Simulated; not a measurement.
Here is an input file for AgI, space group P4/nmm. Write the same calculation for the Python package.

```yaml
crystal:
  lattice:
    - [4.58, 0.0, 0.0]
    - [0.0, 4.58, 0.0]
    - [0.0, 0.0, 6.0]
  atoms:
    - { symbol: Ag, position: [0.0, 0.0, 0.0] }
    - { symbol: Ag, position: [0.5, 0.5, 0.0] }
    - { symbol: I, position: [0.5, 0.0, 0.3] }
    - { symbol: I, position: [0.0, 0.5, 0.7] }
basis:
  ecutwfc: 470.0
kpoints:
  mp_grid:
    grid: [4, 4, 3]
  band_path:
    path:
      - [0.0, 0.0, 0.0]
      - [0.0, 0.5, 0.0]
      - [0.5, 0.5, 0.0]
      - [0.0, 0.0, 0.0]
      - [0.0, 0.0, 0.5]
      - [0.0, 0.5, 0.5]
    npoints: 4
hamiltonian:
  xc: lda
scf:
  n_extra_bands: 10
  occupations:
    method: fixed
output:
  write_density: true
  volumetric_format: npy
  elf: true
```

The script, `agi_bands.py`:
```python
"""Band structure of AgI."""

from pathlib import Path
import argparse
import sys
import warnings

import dft as az
import numpy as np

parser = argparse.ArgumentParser(description="Band structure of AgI.")
parser.add_argument("--functional", default="LDA", help="exchange-correlation functional")
parser.add_argument("--ecut", type=float, required=True, help="basis")
parser.add_argument("--kgrid", type=int, nargs=3, default=[4, 4, 3], help="k-point sampling")
parser.add_argument("--n-empty", type=int, default=10, help="SCF control")
args = parser.parse_args()


def main() -> None:
    warnings.simplefilter("ignore", az.DeckWarning)

    lattice = az.Lattice.of(
        (4.58, 0.0, 0.0),
        (0.0, 4.58, 0.0),
        (0.0, 0.0, 6.0),
    )
    sites = [
        ("Ag", (0.0, 0.0, 0.0)),
        ("Ag", (0.5, 0.5, 0.0)),
        ("I", (0.5, 0.0, 0.3)),
        ("I", (0.0, 0.5, 0.7)),
    ]
    structure = az.Crystal(lattice=lattice)
    for symbol, position in sites:
        structure = structure.atom(symbol, position)

    # high-symmetry points in fractions of the reciprocal vectors
    path = [
        ("G", (0.0, 0.0, 0.0)),
        ("X", (0.0, 0.5, 0.0)),
        ("M", (0.5, 0.5, 0.0)),
        ("G", (0.0, 0.0, 0.0)),
        ("Z", (0.0, 0.0, 0.5)),
        ("R", (0.0, 0.5, 0.5)),
    ]
    model = (
        structure.calculation()
        .occupations(az.OccupationsMethod.FIXED)  # whole-number filling, right only where there is a gap
        .functional(args.functional)
        .basis(args.ecut)  # plane waves up to this kinetic energy
        .kpoints(*args.kgrid)  # the mesh must be finer for metals
        .band_structure([point for _, point in path], intervals=4)
        .scf(extra_bands=args.n_empty)
        .density()
        .electron_localization_function()  # 1 for a lone pair or bond, 0.5 for a uniform gas
        .output_files(volumetric_format="npy")
    )
    try:
        outcome = model.run()
    except az.NonConvergedError as error:
        sys.exit(f"no convergence: {error}")
    except az.RefusalError as error:
        sys.exit(f"input refused: {error}")
    rep = outcome.report

    n_atoms = len(rep["lattice"]["sites"])
    print("F =", round(rep["free_energy_ev"], 4), "eV for", n_atoms, "atoms")
    print("E(sigma -> 0) =", round(rep["energy_sigma0_ev"], 4), "eV, TS =", round(rep["entropy_ts_ev"], 5), "eV")
    print("closed by", rep["closed_by"], "after", rep["n_iterations"], "iterations")

    # ELF is 0.5 in a uniform gas and nears 1 where pairs localise
    folder = Path(outcome.write_results("elf"))
    elf = np.load(folder / "elf.npy")
    peak = np.unravel_index(elf.argmax(), elf.shape)
    print(f"largest ELF {elf.max():.3f} at grid fractions", np.round(np.array(peak) / elf.shape, 3))
    for level in (0.2, 0.5, 0.7, 0.8, 0.9):
        print(f"share of the cell with ELF over {level}: {np.mean(elf > level):.3f}")

    bands = outcome.band_structure()
    fermi = bands.fermi_energy_ev
    print(f"zero of the bands: {fermi:.3f} eV, the Fermi level found on the SCF mesh")
    for spin, channel in enumerate(bands.channels):
        print("channel", spin, "- computed levels within 8 eV of the Fermi level")
        for i, (label, _) in enumerate(path):
            levels = channel.eigenvalues_ev[i * 4] - fermi
            print(f"  {label:3s}", " ".join(f"{e:7.3f}" for e in levels if abs(e) < 8))


if __name__ == "__main__":
    main()
```

```console
$ python agi_bands.py --ecut 470.0
F = -29628.4324 eV for 4 atoms
E(sigma -> 0) = -29628.4324 eV, TS = 0.0 eV
closed by deck_thresholds after 7 iterations
largest ELF 0.917 at grid fractions [0.    0.5   0.689]
share of the cell with ELF over 0.2: 0.471
share of the cell with ELF over 0.5: 0.252
share of the cell with ELF over 0.7: 0.061
share of the cell with ELF over 0.8: 0.001
share of the cell with ELF over 0.9: 0.000
zero of the bands: 7.493 eV, the Fermi level found on the SCF mesh
channel 0 - computed levels within 8 eV of the Fermi level
  G    -4.768  -4.171  -4.123  -4.123  -3.937  -3.460  -3.460  -2.917  -2.682  -2.674  -2.259  -1.899  -1.899  -0.783   0.000   0.000   1.065   3.215   3.969   5.173   5.173   6.152
  X    -4.259  -4.259  -3.890  -3.890  -3.469  -3.469  -3.227  -3.227  -3.126  -3.126  -3.039  -3.039  -1.443  -1.443  -0.779  -0.779   3.494   3.494   4.772   4.772   7.148   7.148   7.361   7.361
  M    -4.690  -4.690  -3.801  -3.801  -3.535  -3.535  -3.462  -3.462  -2.873  -2.873  -1.964  -1.964  -1.842  -1.842  -1.610  -1.610   3.120   3.120   3.145   3.145
  G    -4.768  -4.171  -4.123  -4.123  -3.937  -3.460  -3.460  -2.917  -2.682  -2.674  -2.259  -1.899  -1.899  -0.783   0.000   0.000   1.065   3.215   3.969   5.173   5.173   6.152
  Z    -4.614  -4.432  -4.276  -4.276  -3.937  -3.333  -3.333  -2.891  -2.716  -2.682  -2.259  -1.317  -1.317  -1.144  -0.741  -0.741   3.118   3.694   3.819   4.525   5.777   5.777   6.680
  R    -4.307  -4.307  -3.909  -3.909  -3.743  -3.743  -3.232  -3.232  -3.151  -3.151  -3.092  -3.092  -0.677  -0.677  -0.585  -0.585   2.276   2.276   5.945   5.945   6.044   6.044
```

What to keep in mind:
- Absolute energies stand on the zero of these potentials, so only differences at equal settings mean something. A total without «per atom» is that of the cell as typed.
- With fixed filling the reported Fermi level is the top filled level among the k-points of the SCF.
- The fields are valence quantities on the plane-wave grid; their values near the nuclei depend on the potentials.
- The structure is a deposited one; some such entries were measured under pressure or heat, so a shift against it needn't be the functional's error alone.
- Gaps and levels are Kohn-Sham values on a finite set of k-points, without spin-orbit coupling.
- Hardware and time: 8.5 s on 1 thread of Arm Neoverse V1 (shared host), peak memory 0.45 GiB.

(A comment or docstring line of the script was reworded after the run, the code is as it ran; lines on the test bed's own set-up are left out of the output.)
